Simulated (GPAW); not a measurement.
# Cu (Fm-3m) in GPAW: notebook

One crystal, Cu, is run at these levels: LDA, PW91; tasks: band structure.

Everything below comes from runs of GPAW 26.7.0. Logs are shortened: lines on timing, memory, paths and dates and some standing lists are left out, and cuts for length are marked. The log counts tension as positive stress, the text compression.

## 1. Starting point

The structure is cubic, space group Fm-3m (No. 225). The conventional cell has a = 3.615 Å, b = 3.615 Å, c = 3.615 Å, α = 90.00°, β = 90.00°, γ = 90.00°. Around Cu (site symmetry m-3m) lie 12 Cu at 2.56 Å.

## 2. Band structure, LDA

Contents of run.py:

```python
from ase import Atoms
from ase.dft.bandgap import bandgap
from ase.io import write
from ase.units import GPa
from gpaw import GPAW, PW

atoms = Atoms(['Cu'],
              cell=[[0.0, 1.8075, 1.8075],
                    [1.8075, 0.0, 1.8075],
                    [1.8075, 1.8075, 0.0]],
              scaled_positions=[[0.0, 0.0, 0.0]],
              pbc=True)

calc = GPAW(mode=PW(1600),
            xc='LDA',
            kpts={'size': (13, 13, 13), 'gamma': True},
            occupations={'name': 'fermi-dirac', 'width': 0.05},
            setups='hgh',
            nbands=-9,
            convergence={'density': 1e-05, 'energy': 1e-05},
            maxiter=150,
            txt='gpaw.txt')
atoms.calc = calc
energy = atoms.get_potential_energy()
forces = atoms.get_forces()
stress = atoms.get_stress()
calc.write('gs.gpw')
write('result.traj', atoms)
print(f'Energy: {energy:.6f} eV')
print('Forces (eV/A):')
print(forces.round(4))
print('Stress (GPa):', (stress / GPa).round(3))
print('Fermi level:', round(calc.get_fermi_level(), 4), 'eV')
print(f'Gap: {bandgap(calc)[0]:.4f} eV, direct: {bandgap(calc, direct=True)[0]:.4f} eV')

path = atoms.cell.bandpath('GXWKGLUWLK,UX', npoints=100, eps=1e-4)
bs_calc = calc.fixed_density(kpts=path, symmetry='off', nbands=-16,
                             convergence={'bands': 'CBM+6.0', 'eigenstates': 1e-6}, txt='bands.txt')
bs = bs_calc.band_structure()
bs.write('bs.json')
print(f'Gap on the path: {bandgap(bs_calc)[0]:.4f} eV')
```

Potentials or basis: HGH pseudopotentials, pw.

Launch:

```sh
OMP_NUM_THREADS=1 python run.py
```

gpaw.txt:

```text
__  _  _
 | _ |_)|_||  |
 |__||  | ||/\| - 26.7.0

Input parameters:
  mode=PW(ecut=1600.0),
  convergence={'density': 1e-05, 'energy': 1e-05},
  kpts=MonkhorstPack(size=(13, 13, 13), gamma=True),
  maxiter=150,
  nbands=-9,
  occupations=Occupations(name='fermi-dirac', width=0.05),
  setups={'default': 'hgh'},
  xc=XC(name='LDA')

Diagonalizing LCAO Hamiltonian
Converting LCAO to pw mode

       Cu

Atoms  # Å, Bohr magnetons
|   | symbol |        x |        y |        z |    initial magnetic moments |
|---|--------|----------|----------|----------|-----------------------------|
| 0 |     Cu | 0.000000 | 0.000000 | 0.000000 | ( 0.0000,  0.0000,  0.0000) |

Unit cell  # Å
| periodic |        x |        y |        z |  lengths |    angles |
|----------|----------|----------|----------|----------|-----------|
|      yes | 0.000000 | 1.807500 | 1.807500 | 2.556191 | 60.000000 |
|      yes | 1.807500 | 0.000000 | 1.807500 | 2.556191 | 60.000000 |
|      yes | 1.807500 | 1.807500 | 0.000000 | 2.556191 | 60.000000 |

Number of symmetries: 48
Symmetry operations  # r_c * U_cc + t_c -> r_c
|    | kind |            matrix            |
|----|------|------------------------------|
|  0 |  σ   |  1, 0, 0,  1, 0,-1,  1,-1, 0 |
|  1 |  C2  |  1, 0, 0,  1,-1, 0,  1, 0,-1 |
|  2 |  E   |  1, 0, 0,  0, 1, 0,  0, 0, 1 |
|  3 |  σ   |  1, 0, 0,  0, 0, 1,  0, 1, 0 |
|  4 |  C4  |  1, 0,-1,  1, 0, 0,  1,-1, 0 |
|  5 |  S6  |  1, 0,-1,  1,-1, 0,  1, 0, 0 |
|  6 |  σ   |  1, 0,-1,  0, 1,-1,  0, 0,-1 |
|  7 |  C3  |  1, 0,-1,  0, 0,-1,  0, 1,-1 |
|  8 |  S6  |  1,-1, 0,  1, 0, 0,  1, 0,-1 |
|  9 |  C4  |  1,-1, 0,  1, 0,-1,  1, 0, 0 |
| 10 |  C3  |  1,-1, 0,  0,-1, 1,  0,-1, 0 |
| 11 |  σ   |  1,-1, 0,  0,-1, 0,  0,-1, 1 |
| 12 |  σ   |  0, 1, 0,  1, 0, 0,  0, 0, 1 |
| 13 |  C4  |  0, 1, 0,  0, 1,-1, -1, 1, 0 |
| 14 |  C3  |  0, 1, 0,  0, 0, 1,  1, 0, 0 |
| 15 |  S6  |  0, 1, 0, -1, 1, 0,  0, 1,-1 |
| 16 |  C2  |  0, 1,-1,  1, 0,-1,  0, 0,-1 |
| 17 |  σ   |  0, 1,-1,  0, 1, 0, -1, 1, 0 |
| 18 |  S4  |  0, 1,-1,  0, 0,-1,  1, 0,-1 |
| 19 |  C4  |  0, 1,-1, -1, 1, 0,  0, 1, 0 |
| 20 |  C3  |  0, 0, 1,  1, 0, 0,  0, 1, 0 |
| 21 |  σ   |  0, 0, 1,  0, 1, 0,  1, 0, 0 |
| 22 |  S6  |  0, 0, 1,  0,-1, 1, -1, 0, 1 |
| 23 |  C4  |  0, 0, 1, -1, 0, 1,  0,-1, 1 |
| 24 |  S4  |  0, 0,-1,  1, 0,-1,  0, 1,-1 |
| 25 |  C3  |  0, 0,-1,  0, 1,-1,  1, 0,-1 |
| 26 |  C2  |  0, 0,-1,  0,-1, 0, -1, 0, 0 |
| 27 |  S6  |  0, 0,-1, -1, 0, 0,  0,-1, 0 |
| 28 |  S4  |  0,-1, 1,  1,-1, 0,  0,-1, 0 |
| 29 |  C4  |  0,-1, 1,  0, 0, 1, -1, 0, 1 |
| 30 |  C2  |  0,-1, 1,  0,-1, 0,  1,-1, 0 |
| 31 |  σ   |  0,-1, 1, -1, 0, 1,  0, 0, 1 |
| 32 |  C3  |  0,-1, 0,  1,-1, 0,  0,-1, 1 |
| 33 |  S6  |  0,-1, 0,  0, 0,-1, -1, 0, 0 |
| 34 |  S4  |  0,-1, 0,  0,-1, 1,  1,-1, 0 |
| 35 |  C2  |  0,-1, 0, -1, 0, 0,  0, 0,-1 |
| 36 |  C2  | -1, 1, 0,  0, 1, 0,  0, 1,-1 |
| 37 |  S6  | -1, 1, 0,  0, 1,-1,  0, 1, 0 |
| 38 |  S4  | -1, 1, 0, -1, 0, 1, -1, 0, 0 |
| 39 |  C3  | -1, 1, 0, -1, 0, 0, -1, 0, 1 |
| 40 |  S6  | -1, 0, 1,  0, 0, 1,  0,-1, 1 |
| 41 |  C2  | -1, 0, 1,  0,-1, 1,  0, 0, 1 |
| 42 |  C3  | -1, 0, 1, -1, 1, 0, -1, 0, 0 |
| 43 |  S4  | -1, 0, 1, -1, 0, 0, -1, 1, 0 |
| 44 |  C2  | -1, 0, 0,  0, 0,-1,  0,-1, 0 |
| 45 |  i   | -1, 0, 0,  0,-1, 0,  0, 0,-1 |
| 46 |  σ   | -1, 0, 0, -1, 1, 0, -1, 0, 1 |
| 47 |  C2  | -1, 0, 0, -1, 0, 1, -1, 1, 0 |

BZ-sampling:
  Number of BZ points: 2197
  Number of IBZ points: 84

  Monkhorst-Pack size: [13, 13, 13]
  Monkhorst-Pack shift: [0, 0, 0]

K-points  # in reciprocal-cell coordinates
|     |                                coordinates |     weight |
|-----|--------------------------------------------|------------|
|   0 | (  0.00000000,   0.00000000,   0.00000000) | 0.00045517 |
|   1 | (  0.07692308,   0.07692308,   0.00000000) | 0.00273100 |
|   2 | (  0.07692308,   0.07692308,   0.07692308) | 0.00364133 |
|   3 | (  0.15384615,   0.07692308,   0.07692308) | 0.00546199 |
|   4 | (  0.15384615,   0.15384615,   0.00000000) | 0.00273100 |
|   5 | (  0.15384615,   0.15384615,   0.07692308) | 0.01092399 |
|   6 | (  0.15384615,   0.15384615,   0.15384615) | 0.00364133 |
|   7 | (  0.23076923,   0.15384615,   0.07692308) | 0.01092399 |
|   8 | (  0.23076923,   0.15384615,   0.15384615) | 0.01092399 |
|   9 | (  0.23076923,   0.23076923,   0.00000000) | 0.00273100 |
| ... |                                            |            |
|  83 | (  0.46153846,   0.46153846,   0.46153846) | 0.00364133 |

Plane wave coefficients: 1759
Cutoff: 1600.0 eV

Spin-components: 1 (collinear spins)
Bands:           9
Projectors:      6
Spin-degeneracy: 2
Datatype:        complex128

Parallelization:
  kpt:    1
  domain: 1
  band:   1

Density:
  Valence electrons: 1.0
  Components: 1
  Grid points: [24 24 24]
  Charge: 0.0  # |e|

Potential:
  Grid points: [24 24 24]

species:
  HGH setup for Cu
      Valence Z=1, rloc=0.58000
      Local part coeffs: zeros
      Projectors:
          l=0, rc=0.84328
          l=1, rc=1.08954
          l=2, rc=1.29160
      Diagonal coefficients of nonlocal parts:
          l=0:  0.97579, -0.82207, -0.13324
          l=1:  0.02458, -0.24900
          l=2: -0.06529

    LCAO basis set for Cu:
      Name: atompaw.sz
      This basis set was not loaded from a file
      Number of radial functions: 1
      Number of spherical harmonics: 1
        l=0, rc=8.9500 Bohr: 1s e=-0.176 f=1.000
      Number of RI-basis functions 0

Reference energy: 0.000000  # eV

eigensolver:
  PPCG
  Converge bands: occupied
  niter=2

density mixing:
  MSR1-Mixer
  Pratt-step length: 0.05
  Maximum mixing coefficient: 0.75
  Old densities: 10
  SVD Regularization: 0.005
  Good broyden scale: 1.0
  Trust region scale: 1.0
  Backstep threshold: 4.0
  History deletion threshold: 6.0
  Fourier metric: weight=20.0, sigma=0.015

occupation numbers:
  Fermi-Dirac:
    width: 0.0500  # eV

poisson solver:
  ecut: 12800.0  # eV

xc functional:
  name: None

convergence criteria:
- Maximum integral of absolute [dens]ity change: 1e-05 electrons / valence electron
- Maximum [total energy] change in last 3 cyles: 1e-05 eV / valence electron
- Maximum integral of absolute [eigenst]ate change: 4e-08 eV^2 / valence electron
maximum number of iterations: 150

SCF iterations
|iter     | |      energy | eigst |  dens |
|---------|-|-------------|-------|-------|
|iter:   1| |  -13.855526 | +0.35 |       |
|iter:   2| |  -13.856640 | -3.39 | -1.00 |
|iter:   3| |  -13.865465 | -3.51 | -1.02 |
|iter:   4| |  -13.866640 | -4.57 | -1.57 |
|iter:   5| |  -13.866641 | -7.24 | -3.23 |
|iter:   6| |  -13.866641c| -8.18c| -3.66 |
|iter:   7| |  -13.866641c|-10.57c| -5.68c|

Converged in 7 steps
Energy contributions relative to reference atoms: (reference = 0.000000)

Energy contributions:
  Kinetic:          -0.609276
  Coulomb:          -7.429085
  Zero:              0.000000
  External:          0.000000
  Xc:               -5.827092
  Entropy:          -0.002376
  Spinorbit:         0.000000
  ----------------------------
  Free energy:     -13.867829
  Extrapolated:    -13.866641

dipole moment: (-1.807500, -1.807500, -1.807500)  # |e|*Ang

Fermi level: -4.130
Eigenvalues  # (at kpt = [0.000, 0.000, 0.000])
| band index |      eig [eV] | occ [0-2] |
|------------|---------------|-----------|
|          0 |       -10.851 |     2.000 |
|          1 |        25.813 |     0.000 |
|          2 |        25.813 |     0.000 |
|          3 |        25.813 |     0.000 |
|          4 |        27.393 |     0.000 |
|          5 |        27.393 |     0.000 |
|          6 |        27.393 |     0.000 |
|          7 |        28.579 |     0.000 |
|          8 |        34.894 |     0.000 |

No gap
No difference between direct/indirect transitions

Forces  # eV/Ang
|        x |        y |       z |
|----------|----------|---------|
| -0.00000 | -0.00000 | 0.00000 |  # Cu   0

Stress tensor  # eV/Ang^3
|         x |         y |         z |
|-----------|-----------|-----------|
|  0.470003 | -0.000000 | -0.000000 |
| -0.000000 |  0.470003 | -0.000000 |
| -0.000000 | -0.000000 |  0.470003 |

# Writing to gs.gpw (mode='')
```

Run time: 17 s. Hardware: 1 thread of Intel Xeon 6975P-C (Granite Rapids), shared host; peak memory 0.26 GiB.

What came out:

| Property | Result |
| --- | --- |
| Free energy | -13.8678 eV |
| Pressure | -75.3 GPa |
| Band gap along the path | none (metal or under the smearing width) |

Levels at the corners of the path, in eV from the Fermi level:
```tsv
point	band 1	band 2
Γ	-6.72	29.94
X	4.64	6.47
W	7.81	7.81
K	6.19	6.30
Γ	-6.72	29.94
L	1.16	2.87
U	6.19	6.30
W	7.81	7.81
L	1.16	2.87
K	6.19	6.30
U	6.19	6.30
X	4.64	6.47
```

Caveat: the pressure on the cell as given is tens of GPa; HGH potentials are hard and often keep d shells in the core, so these values are rough.

## 3. Band structure, LDA

Contents of run.py:

```python
from ase.dft.bandgap import bandgap
from ase.io import write
from ase.spacegroup import crystal
from ase.units import GPa
from gpaw import GPAW, PW, setup_paths

setup_paths.insert(0, '.')

# Cu 4a
atoms = crystal(['Cu'],
                basis=[[0.0, 0.0, 0.0]],
                spacegroup=225, setting=1,  # Fm-3m
                cellpar=[3.615, 3.615, 3.615, 90.0, 90.0, 90.0],
                primitive_cell=True)

calc = GPAW(mode=PW(600),
            xc='LDA',
            kpts={'size': (13, 13, 13), 'gamma': True},
            occupations={'name': 'fermi-dirac', 'width': 0.05},
            nbands=14,
            convergence={'density': 1e-05, 'energy': 1e-05},
            maxiter=150,
            txt='gpaw.txt')
atoms.calc = calc
energy = atoms.get_potential_energy()
forces = atoms.get_forces()
stress = atoms.get_stress()
calc.write('gs.gpw')
write('result.traj', atoms)
print(f'Energy: {energy:.6f} eV')
print('Forces (eV/A):')
print(forces.round(4))
print('Stress (GPa):', (stress / GPa).round(3))
print('Fermi level:', round(calc.get_fermi_level(), 4), 'eV')
print(f'Gap: {bandgap(calc)[0]:.4f} eV, direct: {bandgap(calc, direct=True)[0]:.4f} eV')

path = atoms.cell.bandpath('GXWKGLUWLK,UX', npoints=100, eps=1e-4)
bs_calc = calc.fixed_density(kpts=path, symmetry='off', nbands=21,
                             convergence={'bands': 'CBM+6.0', 'eigenstates': 1e-6}, txt='bands.txt')
bs = bs_calc.band_structure()
bs.write('bs.json')
print(f'Gap on the path: {bandgap(bs_calc)[0]:.4f} eV')
```

Potentials or basis: PAW data sets generated in the run's folder for this functional, pw.

Launch:

```sh
gpaw-setup -f LDA Cu
OMP_NUM_THREADS=1 python run.py
```

Wall time 12 s (1 thread of Intel Xeon 6975P-C (Granite Rapids), shared host); peak memory 0.17 GiB.

Results (log left out):

```yaml
Free_energy: -4.6400 eV
Pressure: -11.5 GPa
Band_gap_along_the_path: none (metal or under the smearing width)
```

Levels at the corners of the path, in eV from the Fermi level:
| point | band 1 | band 2 | band 3 | band 4 | band 5 | band 6 | band 7 |
| --- | --- | --- | --- | --- | --- | --- | --- |
| Γ | -9.55 | -3.23 | -3.23 | -3.23 | -2.39 | -2.39 | 23.19 |
| X | -5.07 | -4.62 | -1.84 | -1.68 | -1.68 | 1.31 | 6.93 |
| W | -4.33 | -3.73 | -3.73 | -2.43 | -1.68 | 6.02 | 6.02 |
| K | -4.49 | -4.26 | -2.96 | -2.26 | -1.88 | 4.15 | 5.56 |
| Γ | -9.55 | -3.23 | -3.23 | -3.23 | -2.39 | -2.39 | 23.19 |
| L | -5.29 | -3.26 | -3.26 | -1.82 | -1.82 | -1.17 | 3.55 |
| U | -4.49 | -4.26 | -2.96 | -2.26 | -1.88 | 4.15 | 5.56 |
| W | -4.33 | -3.73 | -3.73 | -2.43 | -1.68 | 6.02 | 6.02 |
| L | -5.29 | -3.26 | -3.26 | -1.82 | -1.82 | -1.17 | 3.55 |
| K | -4.49 | -4.26 | -2.96 | -2.26 | -1.88 | 4.15 | 5.56 |
| U | -4.49 | -4.26 | -2.96 | -2.26 | -1.88 | 4.15 | 5.56 |
| X | -5.07 | -4.62 | -1.84 | -1.68 | -1.68 | 1.31 | 6.93 |

Caveat: with this Cu data set, volumes or pressures lay over 1.5 % or 2 GPa off other programs in two to four cells of ten.

## 4. Band structure, PW91

Changes to run.py since step 3:

```diff
@@ -1,4 +1,4 @@
+from ase import Atoms
 from ase.dft.bandgap import bandgap
 from ase.io import write
-from ase.spacegroup import crystal
 from ase.units import GPa
@@ -8,11 +8,11 @@
 
-# Cu 4a
-atoms = crystal(['Cu'],
-                basis=[[0.0, 0.0, 0.0]],
-                spacegroup=225, setting=1,  # Fm-3m
-                cellpar=[3.615, 3.615, 3.615, 90.0, 90.0, 90.0],
-                primitive_cell=True)
+atoms = Atoms(['Cu'],
+              cell=[[0.0, 1.8075, 1.8075],
+                    [1.8075, 0.0, 1.8075],
+                    [1.8075, 1.8075, 0.0]],
+              scaled_positions=[[0.0, 0.0, 0.0]],
+              pbc=True)
 
 calc = GPAW(mode=PW(600),
-            xc='LDA',
+            xc='GGA_X_PW91+GGA_C_PW91',
             kpts={'size': (13, 13, 13), 'gamma': True},
```

Launch:

```sh
gpaw-setup -f GGA_X_PW91+GGA_C_PW91 Cu
OMP_NUM_THREADS=1 python run.py
```

Run time: 13 s. Hardware: 1 thread of Intel Xeon 6975P-C (Granite Rapids), shared host; peak memory 0.17 GiB.

The run converged. Its results:

```yaml
Free_energy: -3.6869 eV
Pressure: 2.9 GPa
Band_gap_along_the_path: none (metal or under the smearing width)
```

Levels at the corners of the path, in eV from the Fermi level:
```
point  band 1  band 2  band 3  band 4  band 5  band 6  band 7
    Γ   -9.54   -3.23   -3.23   -3.23   -2.41   -2.41   22.95
    X   -5.06   -4.61   -1.86   -1.69   -1.69    1.32    6.95
    W   -4.33   -3.73   -3.73   -2.45   -1.69    6.04    6.04
    K   -4.49   -4.26   -2.96   -2.27   -1.89    4.16    5.58
    Γ   -9.54   -3.23   -3.23   -3.23   -2.41   -2.41   22.95
    L   -5.26   -3.26   -3.26   -1.84   -1.84   -1.17    3.58
    U   -4.49   -4.26   -2.96   -2.27   -1.89    4.16    5.58
    W   -4.33   -3.73   -3.73   -2.45   -1.69    6.04    6.04
    L   -5.26   -3.26   -3.26   -1.84   -1.84   -1.17    3.58
    K   -4.49   -4.26   -2.96   -2.27   -1.89    4.16    5.58
    U   -4.49   -4.26   -2.96   -2.27   -1.89    4.16    5.58
    X   -5.06   -4.61   -1.86   -1.69   -1.69    1.32    6.95
```

Caveat: with this Cu data set, volumes or pressures lay over 1.5 % or 2 GPa off other programs in two to four cells of ten.
